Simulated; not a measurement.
**What DFT gives for Be₂C**

```
Be C
1.0
     0.00000    2.17865    2.17865
     2.17865    0.00000    2.17865
     2.17865    2.17865    0.00000
Be C
2 1
Direct
  0.25000 0.25000 0.25000
  0.75000 0.75000 0.75000
  0.00000 0.00000 0.00000
```

Level: r2SCAN, no spin polarisation; 500 eV; 10×10×10 Γ-centred mesh; fermi-dirac occupations (width 0.1 eV); the program, fixed geometry.

**Question.** Metal or insulator? Give the gap.

**Answer.** The gap is 1.52 eV, indirect (the least direct gap found is 4.60 eV).

**Question.** What is the formation energy?

**Answer.** -0.28 eV an atom against the elements' usual phases (free molecules for gases, crystals otherwise, with no correction for O₂ or N₂), so it is bound against them; other compounds may still compete. Relaxing would lower it.

**Question.** Is the cell too large or too small?

**Answer.** The pressure is -5.0 GPa (compression positive), so with the atoms held at these fractions the cell would first shrink.

Origin: a database entry at a rescaled volume.

Cost: the run behind this (3 atoms in its input) took 36 s (wall time) on one thread (processor not recorded). The program was a development build.
